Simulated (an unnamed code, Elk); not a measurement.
# unnamed-code LAPW against Elk on TiS₂

```
Ti S
1.0
     3.41200    0.00000    0.00000
    -1.70600    2.95488    0.00000
     0.00000    0.00000    5.69500
Ti S
1 2
Cartesian
  0.0000 0.0000 0.0000
  0.0000 1.9699 1.4238
  1.7060 0.9850 4.2713
```

Atom numbers follow the list: Ti1, S2, S3.

The cell is COD entry 1537865, as deposited and not checked against the literature; nothing was relaxed. It is an old determination, and later ones may differ.

Levels of theory: DFT, PBE, all-electron LAPW, scalar-relativistic (unnamed code); DFT, PBE, all-electron APW+lo, Dirac cores, scalar-relativistic bands (Elk 11.2.3 with local patches).

For LAPW: a Γ-centred 12×12×7 k mesh, Fermi–Dirac smearing of 0.05 eV, basis error target 1 meV/atom, no spin polarisation. Elk uses a Γ-centred 11×11×6 k mesh, Fermi–Dirac smearing of 0.0272 eV, R·Kmax = 8 on the mean sphere radius, lmax = 10; local orbitals for empty d or f shells were added to the species files.

Levels are in eV from the Fermi level of each run, named by the unnamed code's filling and matched by band index.

| quantity | unnamed code | Elk | difference |
| --- | --- | --- | --- |
| third level below zero at L (0.500, 0.000, 0.500) | -1.248 | -1.256 | -0.008 |
| highest filled level at L (0.500, 0.000, 0.500) | -0.041 | -0.053 | -0.012 |
| lowest empty level at L (0.500, 0.000, 0.500) | 1.522 | 1.509 | -0.013 |
| third level below zero at M (0.500, 0.000, 0.000) | -2.634 | -2.641 | -0.007 |
| highest filled level at M (0.500, 0.000, 0.000) | -1.576 | -1.586 | -0.010 |
| lowest empty level at M (0.500, 0.000, 0.000) | 0.223 | 0.213 | -0.010 |
| third level below zero at H (0.333, 0.333, 0.500) | -3.013 | -3.022 | -0.009 |
| highest filled level at H (0.333, 0.333, 0.500) | -2.189 | -2.195 | -0.006 |
| lowest empty level at H (0.333, 0.333, 0.500) | 1.180 | 1.168 | -0.012 |

Question: How closely do the listed levels (all under 8 eV) agree, and where least?

Answer: On average within 10 meV; the largest difference is 13 meV, for the lowest empty level at L (0.500, 0.000, 0.500). Mesh, smearing or basis can differ between the runs, so the differences give a measure of numerical error and don't rank the programs.

Wall time of the runs with 3 atoms in the input: unnamed code, 45 s on one thread (processor not recorded). Some hosts were shared, so the times are rough. The unnamed code was a development build.
